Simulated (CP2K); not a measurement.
The system is HfS2.

```
Hf S
1.0
     3.63966    0.00000    0.00000
    -1.81983    3.15204    0.00000
     0.00000    0.00000    6.05556
Hf S
1 2
Direct
  0.00000 0.00000 0.00000
  0.33333 0.66667 0.23605
  0.66667 0.33333 0.76395
```

The cell is a database's computed one.

Base run:

```yaml
Program: CP2K 2026.2
Functional: TPSS
Potentials_or_basis: POTENTIAL_UZH Hf GTH-PBE-q12, S GTH-PBE-q6; TZVP-MOLOPT-PBE-GTH basis
Density_cutoff: 9184 eV
k_mesh: 8 × 8 × 5
Occupations: fermi-dirac, width 0.05 eV
Spin: no spin polarisation
```

Its results: band gap on the k mesh 1.37 eV, indirect (least direct gap 2.09 eV); pressure 1.0 GPa; largest force 0.189 eV/Å.

Q: The run is repeated on the same cell with these changes: functional from TPSS to LDA. What comes out?

A: Band gap on the k mesh 1.11 eV, indirect (least direct gap 1.82 eV); pressure -3.1 GPa; largest force 0.064 eV/Å.

TPSS gives the wider gap, since meta-GGAs in the generalised Kohn-Sham scheme recover part of the derivative discontinuity.

Caveats: the potentials were made for another functional, which shifts forces and pressure; spin-orbit coupling is left out, which moves the levels of the heavy elements; an odd mesh through Γ misses points on the zone boundary, where band edges often lie; the basis of atomic orbitals isn't converged, which shifts pressures, moduli and gaps; this functional lacks dispersion, which binds the layers, so the pressure and a relaxed spacing across them are unreliable (some runs).

Wall-clock times with 3 atoms in the input: LDA single point, 34 s; TPSS single point, 83 s. They ran on one thread of Arm Neoverse V1. Launch command: `OMP_NUM_THREADS=1 cp2k.psmp -i hfs2_scf.inp -o hfs2_scf.out`. This isn't a like-for-like benchmark. The hosts were shared, so the times are rough.
